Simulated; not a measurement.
# Notes on GeRh2

```
Ge Rh
1.0
     7.56761    0.00000    0.00000
     0.00000    5.43828    0.00000
     0.00000    0.00000    3.99874
Ge Rh
4 8
Direct
  0.60500 0.71300 0.25000
  0.39500 0.28700 0.75000
  0.10500 0.78700 0.75000
  0.89500 0.21300 0.25000
  0.20700 0.02900 0.25000
  0.79300 0.97100 0.75000
  0.70700 0.47100 0.75000
  0.29300 0.52900 0.25000
  0.57100 0.16300 0.25000
  0.42900 0.83700 0.75000
  0.07100 0.33700 0.75000
  0.92900 0.66300 0.25000
```

Level: PBE, no spin polarisation; 420 eV; 5×6×9 Γ-centred mesh; fermi-dirac occupations (width 0.1 eV); the program, fixed geometry.

**Contacts.** Ge–Rh at 2.46 Å: least valence density 0.48 e/Å³ and ELF 0.41 there. Rh–Rh at 2.80 Å: least valence density 0.32 e/Å³ and ELF 0.27 there. Both are smooth PAW fields, read partly inside the augmentation spheres.
**Charges.** Bader charges in e: Ge +0.54, Rh -0.32 to -0.22. In the mean Ge gives up most and Rh takes most.
**Forces.** The largest is on Rh9 (and as large on other atoms): 0.23 eV/Å, components (-0.20, 0.12, 0.00). It makes 128° with the line to a nearest neighbour, Ge1 at 2.46 Å.
**Electronic structure.** It is a metal, with about 8.8 states/eV a cell as the mean within 0.25 eV of the Fermi level, mostly Rh d (89 %).
**Formation energy.** -0.44 eV an atom against the elements' usual phases (free molecules for gases, crystals otherwise, with no correction for O₂ or N₂), so it is bound against them; other compounds may still compete. Relaxing would lower it.
**Stress.** The pressure is 9.0 GPa (compression positive), so with the atoms held at these fractions the cell would first expand.

Origin: a database entry at a rescaled volume.

The run behind this (12 atoms in its input) took 3.8 min of wall time on one thread (processor not recorded). The program was a development build.
